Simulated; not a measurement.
# TiNi (P2_1/m): further runs, part 2 of 2

## (4) Single point, PBEsol, collinear spin, ferromagnetic start

Input file input.yaml:

```yaml
crystal:
  lattice:
    - [2.8837, 0.0, 0.0]
    - [0.0, 4.1062, 0.0]
    - [-0.6445746915, 0.0, 4.6226773873]
  atoms:
    - { symbol: Ni, position: [0.0387, 0.75, 0.1748], spin: 0.5 }
    - { symbol: Ni, position: [0.9613, 0.25, 0.8252], spin: 0.5 }
    - { symbol: Ti, position: [0.5887, 0.25, 0.2816], spin: 0.5 }
    - { symbol: Ti, position: [0.4113, 0.75, 0.7184], spin: 0.5 }
hamiltonian:
  xc: pbesol
  pseudopotentials: { kind: paw }
magnetization:
  spin_polarized: true
  initial_magnetization: 2.0
  spin_locking: { lock_magnetization: hard }
kpoints:
  mp_grid: { grid: [8, 6, 5] }
scf:
  occupations: { method: fermi_dirac, width: 0.05 }
  lower_state_search: "off"
output:
  forces: true
  stress: true
  eigenvalues: true
  write_density: true
  write_potential: true
  elf: true
  volumetric_format: npy
```

Potentials or basis: built-in PAW.

On the command line:

```console
$ dft run input.yaml --threads 2 --pin off --max-ram 5632MiB --backend cpu --events-out ev --progress --plain --runs-dir out
```

Output:

```text
Warning: output.stress: scf.convergence.dr2_threshold = 1e-7 eV (the SCF's general default) is looser than the 4e-10 eV advised for a printed stress (1e-10 eV for each atom of the cell: 4). What an SCF threshold leaves in a stress goes as its square root, and in the free energy as the threshold itself, and one threshold admits the most on a small cell: of the crystals measured, under no hybrid functional and no lock of the moments, on runs that ended without the residual-converged pass, on stresses that held no estimate of that error, the worst erred by over 100 MPa in a component at 1e-7 eV an atom and by under 5 at 1e-10. Set scf.convergence.dr2_threshold to 4e-10 eV or tighter. The threshold is an SCF's pass mark: one that does not reach it within its budget of iterations ends unconverged, or closes short of it on a stop that the run arms, and scf.convergence.dr2_threshold's page says what that costs each kind of run
Warning: RAYON_NUM_THREADS=2 ignored (pool sized by the plan → 2); use --threads N
Engine: dft, x86_64-unknown-linux-gnu
Pseudopotentials: kind: paw
Pseudopotential: Ni, paw, valence charge 18, recommended cutoff 420 eV (normal), Ni.paw
Pseudopotential: Ti, paw, valence charge 12, recommended cutoff 420 eV (normal), Ti.paw
Functional definition: PBEsol
  exchange = pbesol_x
  correlation = pbesol_c
Crystal: 4 atoms, lattice volume = 54.737 Å³
Basis set: ecut = 420 eV, 1059 PW (Γ), exchange–correlation on 40×60×64 points (8 copies of the dense FFT grid, shifted against one another)
Bands: 38, of which v1, the nominal top of the filled ones, is band 30 counted from 1 (29 counted from 0)
Symmetry: 4 space group operations
Space group: P21/m (ITA 11), of the structure as read, at distance tolerance 3.8e-5 Å
Magnetic group: BNS 11.50 (UNI 57), of the structure as read, at distance tolerance 3.8e-5 Å
k-points: 84 of 240
Non-local potential: Ni, projectors of the file, l = 0: 3, l = 1: 2, l = 2: 3, l = 3: 1
Non-local potential: Ti, projectors of the file, l = 0: 3, l = 1: 2, l = 2: 3, l = 3: 1
PAW form: soft (Blöchl's): semilocal exchange-correlation on the pseudo side does not see the compensation charge
PAW frozen core: Ni, regenerated for the run's functional, and the local potential with it (the file was generated under x = pbe(κ = 0.804, μ = 0.2195149727645171), c = pbe(β = 0.06672455060314922))
PAW frozen core: Ti, regenerated for the run's functional, and the local potential with it (the file was generated under x = pbe(κ = 0.804, μ = 0.2195149727645171), c = pbe(β = 0.06672455060314922))
PAW one-centre angular grid: Ni, 590 points (default); XC on 64 Gauss nodes
PAW one-centre angular grid: Ti, 590 points (default); XC on 64 Gauss nodes
Initial density: superposition of atomic densities (chi_scale 0.1, normalization cell)
Starting moments: Σ|m| = 2 μB on 4 of 4 sites
Initial wavefunctions: pseudopotential atomic-orbital guess
Functional: x = pbesol(κ = 0.804, μ = 0.12345679012345678), c = pbesol(β = 0.046)
SCF iter   1: F=—  HF=-16561.041208 eV  |F-HF|=—  |Δ(HF+E_count)|=         —  Δρ=8.78e-2 (↑6.53e-2 ↓8.78e-2)  dr2=1.57e1  dr2_m=2.71e-1  M=2.000 μB ∫|m|=2.000 μB  β_m=0.30  ethr=3.10e-3  ⟨swp⟩=4.0  Hψ=19609  notcnv=0
preconditioner: auto → Kerker (q_TF=auto, 2.770 Å⁻¹)  [metal: Δε(μ)=0.006 eV  Ē_g=5.432 eV  σ=0.050 eV  W_gap=0.03  n_scr=20 (ndim 8)  ℏωp=26.6 eV  f_vac=0.000  D(μ)=4.41/eV (n_scr^D=50)]
spin=Collinear: Kerker preconditioning applied to the charge; magnetization (m = ρ↑ − ρ↓) channel mixes plain (no charge-response kernel on spin).
SCF iter   2: F=—  HF=-16559.769218 eV  |F-HF|=—  |Δ(HF+E_count)|=    1.27e0  Δρ=5.71e-2 (↑5.58e-2 ↓5.71e-2)  dr2=3.66e0  dr2_m=5.03e-2  M=2.000 μB ∫|m|=2.000 μB  β_m=0.26  ethr=3.10e-3  ⟨swp⟩=3.7  Hψ=13641  notcnv=0  defer=208
SCF iter   3: F=—  HF=-16559.362957 eV  |F-HF|=—  |Δ(HF+E_count)|=   4.06e-1  Δρ=3.11e-2 (↑2.18e-2 ↓3.11e-2)  dr2=2.32e0  dr2_m=6.78e-2  M=2.000 μB ∫|m|=2.000 μB  β_m=0.31  ethr=3.10e-3  ⟨swp⟩=2.1  Hψ=10742  notcnv=0  defer=149
SCF iter   4: F=—  HF=-16559.095058 eV  |F-HF|=—  |Δ(HF+E_count)|=   2.68e-1  Δρ=9.68e-3 (↑9.66e-3 ↓9.68e-3)  dr2=2.41e-1  dr2_m=1.54e-2  M=2.000 μB ∫|m|=2.000 μB  β_m=0.54  ethr=3.10e-3  ⟨swp⟩=2.1  Hψ=7941  notcnv=0  defer=143
SCF iter   5: F=—  HF=-16559.071621 eV  |F-HF|=—  |Δ(HF+E_count)|=   2.34e-2  Δρ=5.74e-3 (↑4.07e-3 ↓5.74e-3)  dr2=7.98e-2  dr2_m=3.98e-3  M=2.000 μB ∫|m|=2.000 μB  β_m=0.58  ethr=4.01e-4  ⟨swp⟩=2.2  Hψ=8479  notcnv=0  defer=140
SCF iter   6: F=—  HF=-16559.060959 eV  |F-HF|=—  |Δ(HF+E_count)|=   1.07e-2  Δρ=2.31e-3 (↑6.17e-4 ↓2.31e-3)  dr2=6.04e-3  dr2_m=5.96e-4  M=2.000 μB ∫|m|=2.000 μB  β_m=0.79  ethr=1.33e-4  ⟨swp⟩=2.1  Hψ=9684  notcnv=0  defer=137
SCF iter   7: F=—  HF=-16559.060849 eV  |F-HF|=—  |Δ(HF+E_count)|=   1.10e-4  Δρ=2.14e-3 (↑1.13e-3 ↓2.14e-3)  dr2=5.56e-3  dr2_m=1.45e-4  M=2.000 μB ∫|m|=2.000 μB  β_m=0.89  ethr=1.01e-5  ⟨swp⟩=1.6  Hψ=6952  notcnv=0  defer=137
SCF iter   8: F=—  HF=-16559.060510 eV  |F-HF|=—  |Δ(HF+E_count)|=   3.38e-4  Δρ=4.34e-4 (↑4.34e-4 ↓4.06e-4)  dr2=3.32e-4  dr2_m=2.72e-7  M=2.000 μB ∫|m|=2.000 μB  β_m=0.95  ethr=9.27e-6  ⟨swp⟩=1.6  Hψ=6480  notcnv=0  defer=137
SCF iter   9: F=—  HF=-16559.060495 eV  |F-HF|=—  |Δ(HF+E_count)|=   1.56e-5  Δρ=1.56e-4 (↑1.56e-4 ↓1.53e-4)  dr2=4.74e-5  dr2_m=7.29e-8  M=2.000 μB ∫|m|=2.000 μB  β_m=0.94  ethr=5.54e-7  ⟨swp⟩=1.0  Hψ=6288  notcnv=0  defer=136
SCF iter  10: F=—  HF=-16559.060490 eV  |F-HF|=—  |Δ(HF+E_count)|=   4.55e-6  Δρ=2.31e-5 (↑9.29e-6 ↓2.31e-5)  dr2=4.07e-7  dr2_m=2.88e-8  M=2.000 μB ∫|m|=2.000 μB  β_m=0.97  ethr=7.91e-8  ⟨swp⟩=1.1  Hψ=6341  notcnv=0  defer=136
SCF iter  11: F=—  HF=-16559.060490 eV  |F-HF|=—  |Δ(HF+E_count)|=   2.55e-8  Δρ=1.08e-5 (↑1.08e-5 ↓8.70e-6)  dr2=2.23e-7  dr2_m=9.05e-10  M=2.000 μB ∫|m|=2.000 μB  β_m=0.91  ethr=1.67e-10  ⟨swp⟩=10.2  Hψ=37947  notcnv=0
iter 12 met the thresholds in force, and the SCF goes on: an eigenvalue changes by 1.20 meV, over its tolerance of 0.50 meV (output.eigenvalues, Limitations)
SCF iter  12: F=-16559.060490 eV  HF=-16559.060490 eV  |F-HF|=8.49e-8  |Δ(HF+E_count)|=   1.15e-8  Δρ=6.64e-6 (↑6.64e-6 ↓6.37e-6)  dr2=8.68e-8  dr2_m=1.47e-10  M=2.000 μB ∫|m|=2.000 μB  β_m=0.79  ethr=1.67e-10  ⟨swp⟩=6.0  Hψ=34143  notcnv=0
SCF iter  13: F=-16559.060490 eV  HF=-16559.060490 eV  |F-HF|=2.79e-9  |Δ(HF+E_count)|=   5.80e-9  Δρ=1.30e-6 (↑1.30e-6 ↓1.13e-6)  dr2=2.95e-9  dr2_m=9.04e-12  M=2.000 μB ∫|m|=2.000 μB  ethr=1.45e-10  ⟨swp⟩=5.0  Hψ=33663  notcnv=0
SCF 1 converged in 13 iterations: F = -16559.060490 eV  dr2 = 2.95e-9
SCF converged after 13 iterations
Stability checked in part: among states of this total moment the steps that led to this state did not find it unstable. No probe was made; neither looks for a lower state of another moment (fixed_total_moment; see scf.lower_state_search)
an eigenvalue changed by more than its tolerance at an iteration that met the thresholds in force, so the SCF went on 1 time: the last check found none over its tolerance
Magnetization: 2.0000 μB (31.0000 up, 29.0000 down)
Absolute magnetization: 2.0000 μB (∫|ρ↑−ρ↓|)
Spin contamination: 0.0033 ħ² per cell (⟨S²⟩ above its minimum at these occupations)
Per-site moments (μB) at R_I (Å): [(0.29829964763376393, 1.037371308434518), (0.2982996476337638, 1.037371308434518), (0.4621607033618996, 1.037371308434518), (0.46216070336189974, 1.037371308434518)]
Free energy (F): -16559.060490 eV
Harris-Foulkes:  -16559.060490 eV  (|F-HF|=2.79e-9)
Internal energy: -16559.022739 eV  (E = F + TS)
E sigma→0 (E₀):  -16559.041614 eV
Entropy (-TS):   -0.037751 eV (-9.438 meV/atom)
Fermi energy:    15.674115 (↑ 15.959736, ↓ 15.388494) eV
--- Per-component energies (eV) ---
  E_band       = -925.437642
  E_kinetic    = 1112.717283
  E_local      = -9488.371415  (includes V_loc(G=0)·N_el)
  E_nonlocal   = 1286.253721
  E_hartree    = 4005.519947
  E_xc         = -364.024888
  E_vxc        = -463.881048  (∫ρ·V_xc dr)
  E_paw        = -5231.976855  (= ΣΔE_a)
  E_vpaw       = -1383.202238  (= ΣTr[D̂ρ^β])
  E_aug_tail   = 0.001186  (compensation charges beyond the density's cutoff)
  E_ewald      = -7879.815065
  E_core_change = 0.673346  (= ΣΔE_core)
  E_smearing   = -0.037751  (= −TS)
  E_closure    = -0.000000  (closes the sum)
  Σ components = -16559.060490   (vs F -16559.060490, Δ=0.00e0)
--- Forces (eV/Å), atoms counted from 1 ---
  atom   1  Ni    -0.04012185     0.00000000    -0.01371538
  atom   2  Ni     0.04012185     0.00000000     0.01371538
  atom   3  Ti    -0.05826156     0.00000000     0.15485423
  atom   4  Ti     0.05826156     0.00000000    -0.15485423
  max |Σ_I F_I| component: 2.78e-17 eV/Å
--- Stress (GPa, compression-positive) ---
       -5.886444       0.000000       0.070249
        0.000000      -2.306436       0.000000
        0.070249       0.000000      -5.710338
  P = ⅓ Tr σ = -4.6344 GPa (-46.344 kbar)
--- Band table (eV; the first three rows and the last of 168) ---
  k-point 0 ↑: bands = ["-87.6270", "-87.6211", "-48.2081", "-48.1677", "-48.1600", "-48.1425", "-48.1239", "-48.1230", "-41.1639", "-41.1214", "-17.6180", "-17.5960", "-17.4321", "-17.4297", "-17.3014", "-17.3003", "7.9128", "11.4370", "11.8063", "11.9001", "11.9672", "13.1779", "13.4418", "13.4904", "13.7589", "13.9834", "14.0382", "14.1432", "15.1527", "15.7330", "15.8253", "15.9525", "16.7779", "17.7647", "17.7890", "17.9944", "18.1746", "18.3359"]
  k-point 1 ↑: bands = ["-87.6270", "-87.6211", "-48.2081", "-48.1678", "-48.1599", "-48.1427", "-48.1241", "-48.1229", "-41.1609", "-41.1238", "-17.6046", "-17.5862", "-17.4483", "-17.4422", "-17.3040", "-17.2972", "8.2269", "11.3431", "11.7662", "11.9736", "12.0356", "13.1719", "13.2311", "13.5364", "13.7600", "13.8528", "13.8816", "14.0881", "15.0055", "15.6916", "15.8590", "15.9031", "16.3547", "17.7266", "17.7506", "17.9254", "18.1734", "18.3054"]
  k-point 2 ↑: bands = ["-87.6270", "-87.6211", "-48.2079", "-48.1680", "-48.1598", "-48.1430", "-48.1243", "-48.1229", "-41.1548", "-41.1289", "-17.5716", "-17.5664", "-17.4896", "-17.4626", "-17.3053", "-17.2952", "9.0634", "10.4854", "11.8866", "12.1125", "12.3559", "12.9111", "13.1577", "13.4262", "13.5178", "13.7674", "13.8849", "13.9646", "14.8874", "15.6942", "15.7514", "15.9128", "16.1444", "17.0617", "17.7498", "17.9326", "18.2302", "18.2913"]
  k-point 83 ↓: bands = ["-87.3068", "-87.3068", "-47.9089", "-47.9089", "-47.8531", "-47.8531", "-47.7937", "-47.7937", "-40.6336", "-40.6336", "-17.1792", "-17.1792", "-17.1098", "-17.1098", "-16.9606", "-16.9606", "11.7385", "11.7385", "12.1995", "12.1995", "13.1574", "13.1574", "13.3105", "13.3105", "14.3786", "14.3786", "15.3258", "15.3258", "15.7752", "15.7752", "16.4459", "16.4459", "16.8952", "16.8952", "18.3299", "18.3299", "19.0551", "19.0551"]
```

It took 38 s on 2 threads of Intel Xeon at 2.50GHz (Skylake/Cascade Lake), shared host; peak memory 0.56 GiB.

Results:

```
Free energy     : -16559.0605 eV
Pressure        : -4.6 GPa
Largest force   : 0.165 eV/Å
Net moment      : 2.00 μB per cell
Absolute moment : 2.00 μB per cell
Site moments    : Ni +0.30; Ti +0.46 μB
```

Forces in eV/Å, atoms in the order of the input:
```
Ni  -0.040  0.000 -0.014
Ni   0.040  0.000  0.014
Ti  -0.058  0.000  0.155
Ti   0.058  0.000 -0.155
```

Stress tensor (GPa, compression positive):
```
-5.89  0.00  0.07
 0.00 -2.31  0.00
 0.07  0.00 -5.71
```

Caveat: the total moment is fixed, so each spin has its own Fermi level; the PAW data sets come from PBE, with cores solved anew for the run's functional, which leaves a small shift of forces and pressure; the thresholds are loose for stress.

## (5) The runs side by side

```tsv
spin	fixed moment (μB)	pressure (GPa)	moment (μB)	largest force (eV/Å)
collinear, program default start	0.0	-5.9	0.00	0.14
collinear, ferromagnetic start	1.0	-5.5	1.00	0.09
collinear, ferromagnetic start	2.0	-4.6	2.00	0.17
```

Alike in all rows: task single point; level PBEsol; potentials or basis built-in PAW; cell as given; k mesh 8 × 6 × 5; cutoff (eV) 420; smearing fermi-dirac 0.05 eV.

Caveats: the total moment is fixed, so each spin has its own Fermi level; the PAW data sets come from PBE, with cores solved anew for the run's functional, which leaves a small shift of forces and pressure; the thresholds are loose for stress.

Absolute energies hang on the potentials; compare differences alone.
